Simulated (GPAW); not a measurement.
NaF (Villiaumite):

```
Na F
1.0
     0.00000    2.32000    2.32000
     2.32000    0.00000    2.32000
     2.32000    2.32000    0.00000
Na F
1 1
Cartesian
  0.0000 0.0000 0.0000
  2.3200 2.3200 2.3200
```

| Property | Result |
| --- | --- |
| Program | GPAW 26.7.0 |
| Task | relaxation of cell and atoms |
| Functional | PBEsol |
| Dispersion | D3(BJ) |
| Potentials or basis | PAW data sets generated in the run's folder for this functional |
| Cutoff | 800 eV |
| Basis | pw |
| k mesh | 10 × 10 × 10 |
| Occupations | fermi-dirac, width 0.05 eV |
| Spin | no spin polarisation |

At the start: pressure -3.3 GPa; volume 12.49 Å³/atom.

Question: Where does the relaxation end?

Answer: Over 4 steps the energy falls by 2.2 meV/atom and the volume is 11.74 Å³/atom (-6.0 %); space group Fm-3m (No. 225, to 0.05 Å).

Step by step:
| step | energy change (eV) | largest force (eV/Å) | pressure (GPa) | volume (Å³) |
| --- | --- | --- | --- | --- |
| 1 | 0.0000 | 0.0000 | -3.27 | 24.97 |
| 2 | -0.0017 | 0.0000 | -3.03 | 24.84 |
| 3 | -0.0029 | 0.0000 | 0.34 | 23.34 |
| 4 | -0.0043 | 0.0000 | -0.03 | 23.47 |

Final structure:
```yaml
crystal:
  lattice:
    - [0.00000, 2.27260, 2.27260]
    - [2.27260, 0.00000, 2.27260]
    - [2.27260, 2.27260, 0.00000]
  atoms:
    - { symbol: Na, position: [0.00000, 0.00000, 0.00000] }
    - { symbol: F, position: [0.50000, 0.50000, 0.50000] }
```

Caveat: the real-space grid changes only in steps as the cell moves.

The PBEsol+D3(BJ) cell relaxation behind this (2 atoms in its input) needed 68 s of wall time on one thread of Intel Xeon Platinum 8375C (Ice Lake). The host was shared with other jobs, which can slow a run.
